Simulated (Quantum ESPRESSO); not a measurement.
**BeSe: single point with PBE**

Crystal: BeSe.

```
CELL_PARAMETERS angstrom
0.00000 2.53500 2.53500
2.53500 0.00000 2.53500
2.53500 2.53500 0.00000
ATOMIC_POSITIONS crystal
Se 0.75000 0.75000 0.75000
Be 0.00000 0.00000 0.00000
```

| Property | Result |
| --- | --- |
| Program | Quantum ESPRESSO 7.5 |
| Task | single point |
| Functional | PBE |
| Potentials or basis | SG15 PBE 1.2 |
| Cutoff | 952 eV |
| Density cutoff | 3810 eV |
| k mesh | 6 × 6 × 6 |
| Occupations | fermi-dirac, width 0.05 eV |
| Spin | no spin polarisation |

```
Pressure               : 5.6 GPa
Band gap on the k mesh : 2.51 eV, indirect (least direct gap 4.68 eV)
```

Levels at points of the mesh, in eV from the valence-band top:
```tsv
k point	band 2	band 3	band 4	band 5	band 6	band 7	band 8	band 9
(0.00, 0.00, 0.00)	-14.10	0.00	0.00	0.00	4.68	4.99	4.99	4.99
(0.00, 0.00, -0.50)	-12.65	-6.00	-1.15	-1.15	4.48	5.97	5.97	10.13
(0.00, -0.50, -0.50)	-12.15	-5.31	-2.82	-2.82	2.51	4.17	12.08	12.08
```

Wall time 4.9 s on 4 MPI ranks on Intel(R) Xeon(R) Processor @ 2.50GHz (Skylake/Cascade Lake), with other jobs on the host, peak memory 0.24 GiB a rank.

A k mesh can miss the band edges. A hybrid or GW would open this gap; PBE tends to underestimate it.
